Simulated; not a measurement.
Run this with the program, Python API and show what comes out.

The script, `plan.py`:
```python
# -*- coding: utf-8 -*-
"""Dry run for SrAgBi: grids, bands and k-points."""

from dataclasses import replace

import dft
from ase import Atoms


def main():
    atoms = Atoms(
        ["Sr", "Sr", "Ag", "Ag", "Bi", "Bi"],
        scaled_positions=[
            (0.0, 0.0, 0.0),
            (0.0, 0.0, 0.5),
            (1 / 3, 2 / 3, 0.25),
            (2 / 3, 1 / 3, 0.75),
            (1 / 3, 2 / 3, 0.75),
            (2 / 3, 1 / 3, 0.25),
        ],
        cell=[
            (4.876, 0.0, 0.0),
            (-2.438, 4.22274, 0.0),
            (0.0, 0.0, 8.48),
        ],
        pbc=True,
    )
    xtal = dft.Crystal.from_ase(atoms)

    calc = (
        xtal.calculation()
        .occupations("Fermi-Dirac", width=0.1)
        .pseudopotentials("paw")
        .kpoints(6, 6, 3)
    )
    for repeats in [(1, 1, 1), (2, 1, 1), (2, 2, 1)]:
        told = replace(calc, crystal=xtal.supercell(*repeats)).session().plan(dry_run=True).describe()
        print(repeats, "bands", told.n_bands, "plane waves", tuple(told.n_pw_range), "k-points", len(told.kweights), "grid", tuple(told.fft_dense), "operations", told.n_sym_ops)


if __name__ == "__main__":
    main()
```

Running `python plan.py` prints:
```text
DeckWarning: basis.ecutwfc = 420 eV, auto-derived from the records' recommended cutoffs: set by Sr (normal level)
(1, 1, 1) bands 50 plane waves (3378, 3432) k-points 14 grid (36, 36, 60) operations 24
(2, 1, 1) bands 100 plane waves (6786, 6860) k-points 32 grid (72, 36, 60) operations 16
(2, 2, 1) bands 200 plane waves (13602, 13709) k-points 14 grid (72, 72, 60) operations 96
```
(Warnings from the package without file and line.)

(A comment or docstring line of the script was reworded after the run, the code is as it ran.)

Run time: the run behind this (6 atoms in its input) took 0.9 s on one thread of Intel Xeon 6975P-C (Granite Rapids). The host was shared with other jobs. The program was a development build.
